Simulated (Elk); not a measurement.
## Calculation log, HfN (Fm-3m) (momentum density and Compton profiles)

Level of theory: PBEsol, all-electron APW+lo in Elk 11.2.3 with local patches, scalar-relativistic.

The folder already holds the converged ground state.

The species files are Elk's own with the sphere radii set to N 1.53, Hf 2.38 bohr.

Launched as:

```sh
OMP_NUM_THREADS=1 elk
```

Input:

```
tasks
  1
  170

xctype
  22

rgkmax
  7.5

gmaxvr
  14.0

lmaxapw
  9

lmaxo
  7

lmaxi
  2

nrmtscf
  1.5

lradstp
  4

nempty
  4

epspot
  1e-06

epsengy
  0.0001

maxscl
  1

swidth
  0.001

lorbcnd
  .true.

nxlo
  3

hkmax
  8

sppath
  './'

avec
  0.00000000000 4.26322213716 4.26322213716
  4.26322213716 0.00000000000 4.26322213716
  4.26322213716 4.26322213716 0.00000000000

atoms
  2
  'Hf.in'
  1
  0.000000000000 0.000000000000 0.000000000000   0.000 0.000 0.000
  'N.in'
  1
  0.500000000000 0.500000000000 0.500000000000   0.000 0.000 0.000

ngridk
  10 10 10
```

Each profile then takes a call of task 171 with its own line, for the last one:

```
tasks
  171

hkmax
  8

plot1d
  2 17
  0.0 0.0 0.0
  3.1339167358 3.1339167358 3.1339167358
```

Output:

```
| Elk code version 11.2.3 |

All units are atomic (Hartree, Bohr, etc.)

| Ground-state run resuming from STATE.OUT |

Lattice vectors :
   0.000000000       4.263222137       4.263222137
   4.263222137       0.000000000       4.263222137
   4.263222137       4.263222137       0.000000000

Reciprocal lattice vectors :
 -0.7369056907      0.7369056907      0.7369056907
  0.7369056907     -0.7369056907      0.7369056907
  0.7369056907      0.7369056907     -0.7369056907

Unit cell volume      :    154.9686618
Brillouin zone volume :    1.600647580

Muffin-tin inner radius fraction :   0.1000000000E-01

Nuclei treated as point charges

Species : 1 (Hf)
 parameters loaded from : Hf.in
 name : hafnium
 nuclear charge    :   -72.00000000
 electronic charge :    72.00000000
 atomic mass :    325367.3659
 muffin-tin radius :    2.380000000
 number of radial points in muffin-tin :   1049
 inner part over the whole radius :   0.9985749846E-02
 number on inner part of muffin-tin    :    757
 approximate nuclear radius :   0.1000320365E-03
 number of mesh points to nuclear radius :    410
 atomic positions (lattice), magnetic fields (Cartesian) :
  1 :   0.00000000  0.00000000  0.00000000    0.00000000  0.00000000  0.00000000

Species : 2 (N)
 parameters loaded from : N.in
 name : nitrogen
 nuclear charge    :   -7.000000000
 electronic charge :    7.000000000
 atomic mass :    25532.65216
 muffin-tin radius :    1.530000000
 number of radial points in muffin-tin :    449
 inner part over the whole radius :   0.9424986222E-02
 number on inner part of muffin-tin    :    309
 approximate nuclear radius :   0.4939692610E-04
 number of mesh points to nuclear radius :    139
 atomic positions (lattice), magnetic fields (Cartesian) :
  1 :   0.50000000  0.50000000  0.50000000    0.00000000  0.00000000  0.00000000

Total number of atoms per unit cell :    2
Total muffin-tin volume :    71.47269476
 ratio of muffin-tin to unit cell volume :   0.4612074076

Spin treatment :
 spin-unpolarised

Number of Bravais lattice symmetries :   48
Number of crystal symmetries         :   48
Crystal has inversion symmetry
Real symmetric eigensolver will be used

k-point grid :     10    10    10
k-point offset :    0.000000000       0.000000000       0.000000000
k-point set is reduced with full crystal symmetry group
Total number of k-points :       47

Muffin-tin radius times maximum |G+k| :    7.500000000
 using average radius
Maximum |G+k| for APW functions       :    3.836317136
Maximum (1/2)|G+k|²                   :    7.358664582
Maximum |G| for potential and density :    14.00000000
Constant for pseudocharge density :    8
 order of it for each species :   15  15
 order of it for pair densities of each species (exact exchange by exxq0 0: 16) :   15   5
Radial integration step length :    4

G-vector grid sizes :     27    27    27
Number of G-vectors :     7239

Maximum angular momentum used for
 APW functions            :    9
 outer part of muffin-tin :    7
 inner part of muffin-tin :    2

Total nuclear charge    :   -79.00000000
Total core charge       :    48.00000000
Total valence charge    :    31.00000000
Total excess charge     :    0.000000000
Total electronic charge :    79.00000000

Effective Wigner radius, rₛ :   0.7765618669

Number of empty states         :      8
Total number of valence states :     24
Total number of core states    :     48

Conduction state local-orbitals added automatically
Third-order local-orbitals added for an l without core states : F
Total number of local-orbitals :    214

Exchange-correlation functional :     22     0     0
 PBEsol, Phys. Rev. Lett. 100, 136406 (2008)
 gradient requirement :    1
 generalised gradient approximation (GGA)

Smearing type :    3
 Fermi-Dirac
Smearing width :   0.1000000000E-02
Effective electronic temperature (K) :    315.7750248

Mixing type :    3
 Broyden mixing, J. Phys. A: Math. Gen. 17, L317 (1984)

Potential read in from STATE.OUT

| Self-consistent loop started |

| Loop number : 1 |

Reached self-consistent loops maximum

Energies :
 Fermi                       :     0.53779933095775
 sum of occupied eigenvalues :     -9242.9420782856
 electron kinetic            :      16936.971408157
 core electron kinetic       :      16386.713788546
 Coulomb                     :     -31772.843128057
 Coulomb potential           :     -25768.778060181
 nuclear-nuclear             :     -1471.3656567321
 electron-nuclear            :     -34861.884337316
 Hartree                     :      4560.4068659915
 Madelung                    :     -18888.454097967
 xc potential                :     -411.13542626160
 exchange                    :     -306.94870654691
 correlation                 :     -5.1595383163647
 electron entropic           :    -0.79832723566869E-04
 total energy                :     -15147.980044596

Density of states at Fermi energy :    24.63138339
 (states/Hartree/unit cell)

Estimated indirect band gap :   0.2133553707E-02
 from k-point 26 to k-point 15
Estimated direct band gap   :   0.5095588009E-01
 at k-point 7

Charges :
 core                        :    48.00000000
 valence                     :    31.00000000
 interstitial                :    3.714754208
 muffin-tins (core leakage)
  species : 1 (Hf)
   atom 1                    :    69.54947485     (  0.7508370750E-05)
  species : 2 (N)
   atom 1                    :    5.735770937     (  0.2454829742E-05)
 total in muffin-tins        :    75.28524579
 total calculated charge     :    78.99920576
 total charge                :    79.00000000
 error                       :   0.7942422960E-03

| Self-consistent loop stopped |
```

The tasks finished; they iterate nothing. With maxscl 1, task 1 only solves the bands in the stored potential.

**Compton profiles**

Directional Compton profiles J(p) of the electrons in bands (cores left out) of a crystal in the impulse approximation, Kohn-Sham momentum density, no correlation correction, a cell; Cartesian axes as in the input.

* Directions: 100, 110, 111

```tsv
momentum (bohr⁻¹)	profile first (bohr)	second less first (bohr)	third less first (bohr)
0	8.097	0.074	0.09
0.25	7.891	-0.021	0.047
0.5	7.336	0.019	-0.07
0.75	6.488	-0.086	-0.134
1	4.693	0.313	0.365
1.25	3.759	-0.169	-0.228
1.5	2.696	-0.169	-0.193
1.75	1.856	0.059	0.117
2	1.533	0.083	0.09
2.25	1.359	0.03	0.007
2.5	1.218	-0.007	-0.007
2.75	1.12	-0.025	-0.017
3	1.02	-0.006	-0.009
3.25	0.9244	0.011	0.007
3.5	0.8584	-0.001	0
3.75	0.7937	-0.009	-0.008
4	0.7125	0.002	0.002
```

Caveats: no spin-orbit coupling on heavy atoms; the listed cell is idealised, measured hot or off later refinements; this read-out of Elk was held against a second program or published values on a few crystals only; momentum cutoff trims the tails of tight shells; anisotropy of a metal carries mesh noise.

Time and hardware: 48 s on 1 thread of Arm Neoverse V2, on a shared host, peak memory 0.06 GiB.
